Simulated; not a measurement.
Input of a run:

File input.yaml:

```yaml
crystal:
  lattice:
    - [4.002394052, 0.0, 0.0]
    - [-2.001197026, 3.466174925, 0.0]
    - [0.0, 0.0, 6.577805]
  atoms:
    - { symbol: As, position: [0.6666666667, 0.3333333333, 0.875317] }
    - { symbol: As, position: [0.3333333333, 0.6666666667, 0.375317] }
    - { symbol: Al, position: [0.6666666667, 0.3333333333, 0.500683] }
    - { symbol: Al, position: [0.3333333333, 0.6666666667, 0.000683] }
kpoints:
  mp_grid: { grid: [8, 8, 4] }
  band_path:
    path:
      - [0.0, 0.0, 0.0]
      - [0.5, 0.0, 0.0]
      - [0.3333333333, 0.3333333333, 0.0]
      - [0.0, 0.0, 0.0]
      - [0.0, 0.0, 0.5]
      - [0.5, 0.0, 0.5]
      - [0.3333333333, 0.3333333333, 0.5]
      - [0.0, 0.0, 0.5]
    npoints: 12
scf:
  occupations: { method: fermi_dirac, width: 0.05 }
hamiltonian:
  xc: r2scan
  pseudopotentials: { kind: all_electron, lapw: { basis_error: 0.002 } }
output:
  forces: true
  stress: true
  eigenvalues: true
```

Potentials or basis: all-electron LAPW, scalar-relativistic.

Run with:

```sh
$ dft run input.yaml --threads 2 --pin off --max-ram 6144MiB --backend cpu --events-out ev --progress --plain --runs-dir out
```

Question: Estimate the band gap along the path.

Answer: 2.13 eV, indirect (least direct gap 2.30 eV).

Question: What does it give for the largest force?

Answer: 0.012 eV/Å.

Question: Predict the pressure.

Answer: 0.3 GPa.

Forces in eV/Å, atoms in the order of the input:
```
As   0.000  0.000 -0.012
As   0.000  0.000 -0.012
Al   0.000  0.000  0.012
Al   0.000  0.000  0.012
```

r2SCAN opens gaps a little over a GGA but as a rule still falls short of measured ones.

Time and hardware: the r2SCAN band structure behind this (4 atoms in its input) took 41 s of wall time on 2 threads of Arm Neoverse V1, with a peak memory of 0.45 GiB. The host was shared, and the program was a development build.
